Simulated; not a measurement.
Clean, relaxed (111) surface of SiNi3, space group Pm-3m (No. 221) (top face towards +c; atoms held fixed, by place in the list: 1, 2, 3, 4, 5, 6, 7, 8):

```xyz
16
Lattice="4.8949 0.0000 0.0000 -2.4475 4.2391 0.0000 0.0000 0.0000 22.9951" Properties=species:S:1:pos:R:3 pbc="T T T"
Si    2.4475    1.4130    8.5000
Ni   -1.2237    3.5326    8.5000
Ni    0.0000    1.4130    8.5000
Ni    1.2237    3.5326    8.5000
Si    0.0000    2.8261   10.4984
Ni    3.6712    0.7065   10.4984
Ni    2.4475    2.8261   10.4984
Ni    1.2237    0.7065   10.4984
Si    0.0000    0.0000   12.5060
Ni    1.2210    2.1212   12.4898
Ni    2.4475   -0.0032   12.4898
Ni   -1.2210    2.1212   12.4898
Si    2.4475    1.4130   14.4711
Ni   -1.2362    3.5398   14.4686
Ni    0.0000    1.3986   14.4686
Ni    1.2362    3.5398   14.4686
```

These are results of DFT PBEsol, scalar-relativistic, plane waves, PAW, not measurements. Plane waves to 420 eV, a k mesh through Γ of 6×6×1 on the computed 16-atom cell and Gaussian smearing (0.10 eV); no spin polarisation. A dipole correction removes the field between periodic images along c.

Zn (atom) is adsorbed on the top face, one adsorbate per 20.8 Å², and relaxed from 2 starting sites (fractions of a and b). The adsorption energy is E(slab + adsorbate) − E(slab) − E(free adsorbate, spin-polarised where open-shell). Heights count from the highest slab atom after relaxation. Δφ is the top face's. Δp counts per cell along +c. Bonded neighbours lie within 1.25 times the sum of covalent radii (1.35 for H) and, on that scale, within 12 % of the closest. With the adsorbate the cell is lengthened along c to keep the vacuum.

```tsv
start	ends at	E_ads (eV)	height (Å)	shortest contact	Δφ (eV)	Δp (e·Å)
top (Si) at (0.67, 0.33)	(0.67, 0.33), 1 bonded neighbour (Si)	-0.62	2.22	Zn–Si 2.40 Å	-0.82	+0.094
hollow (Ni-Si-Ni) at (0.33, 0.17)	(0.00, 0.00), 3 bonded neighbours (Ni)	-1.77	1.89	Zn–Ni 2.36 Å	-1.72	+0.207
```

Among the sites tried, the lowest end comes from the hollow (Ni-Si-Ni) at (0.33, 0.17) start; other sites may lie lower.

Each end is the local minimum or symmetric point that its start leads to. The slab is only 6.0 Å thick, so the energies aren't converged with thickness.

Spin polarisation was left out, and a magnetic state may lie lower.

Wall time of the runs, where recorded: PBEsol single point, 5.6 s on one thread; PBEsol cell relaxation (4 atoms), 12 s on one thread; PBEsol relaxation (3 runs, 16 to 17 atoms), 53 s to 2.9 min each on 4 threads. They ran on Arm Neoverse V1 or Intel Xeon 6975P-C (Granite Rapids), where recorded. Launch command of the longest: `dft run input.yaml --threads 4 --pin off --max-ram 10240MiB --backend cpu --events-out ev --progress --plain --runs-dir out`. The times give a sense of scale, and aren't a controlled comparison. Some hosts were shared with other jobs. The program was a development build.
